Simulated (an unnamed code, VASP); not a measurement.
**BiSe: VASP beside the unnamed code**

Contents of INCAR:

```
SYSTEM = BiSe
  PREC = Accurate
  ENCUT = 520
  EDIFF = 1E-7
  ISMEAR = -1
  SIGMA = 0.05
  LREAL = .False.
  LASPH = .True.
  NELM = 100
  ALGO = Normal
  ISIF = 2
  LWAVE = .False.
  LCHARG = .False.
  GGA = PE
  NBANDS = 18
```

File KPOINTS:

```
regular mesh
0
Gamma
  8 8 8
  0 0 0
```

The input POSCAR:

```
BiSe
1.0
    0.0000000000      2.9950000000      2.9950000000
    2.9950000000      0.0000000000      2.9950000000
    2.9950000000      2.9950000000      0.0000000000
Bi Se
1 1
Direct
    0.0000000000      0.0000000000      0.0000000000
    0.5000000000      0.5000000000      0.5000000000
```

Contents of input.yaml:

```yaml
crystal:
  lattice:
    - [0.0, 2.995, 2.995]
    - [2.995, 0.0, 2.995]
    - [2.995, 2.995, 0.0]
  atoms:
    - { symbol: Bi, position: [0.0, 0.0, 0.0] }
    - { symbol: Se, position: [0.5, 0.5, 0.5] }
hamiltonian:
  xc: pbe
  pseudopotentials: { kind: paw }
kpoints:
  mp_grid: { grid: [8, 8, 8] }
scf:
  occupations: { method: fermi_dirac, width: 0.05 }
output:
  forces: true
  stress: true
  eigenvalues: true
```

Measurements of this composition are mostly on another form, of space group No. 164.

Alike in both runs: task single point; functional PBE; k mesh 8 × 8 × 8; occupations fermi-dirac, width 0.05 eV; no spin polarisation.

```csv
,VASP,unnamed code
version,VASP 6.6.1,unnamed code
potentials or method,"VASP PAW PBE potentials, release 64 (Bi_d, Se)",unnamed-code PAW
plane-wave cutoff (eV),520,420
valence electrons in the cell,21,31
```

|  | VASP | unnamed code | unnamed code less VASP |
| --- | --- | --- | --- |
| gap on the k mesh at the Fermi level (eV) | none | none | - |
| pressure (GPa) | 5.8 | 5.8 | +0.01 |

A gap of «none» marks a metal or a gap that the smearing closes. The two sets of potentials don't hold the same shells in valence.

Caveats: spin-orbit coupling is left out, which moves the levels of the heavy elements.

Cost of the runs:

|  | VASP | unnamed code |
| --- | --- | --- |
| wall time | not given | 1.9 s |
| run on | 1 core | 1 thread |
| processor | Intel Xeon Platinum 8488C (Sapphire Rapids) | Intel Xeon at 2.3 GHz |
| launch command | `mpirun -np 1 vasp_std > vasp.out` | `dft run input.yaml --threads 1 --pin off --max-ram 3584MiB --backend cpu --events-out ev --progress --plain --runs-dir out` |

Each time is that of a single run on a shared host, so it is rough. A time includes anything else that the run computed. The unnamed code was a development build.
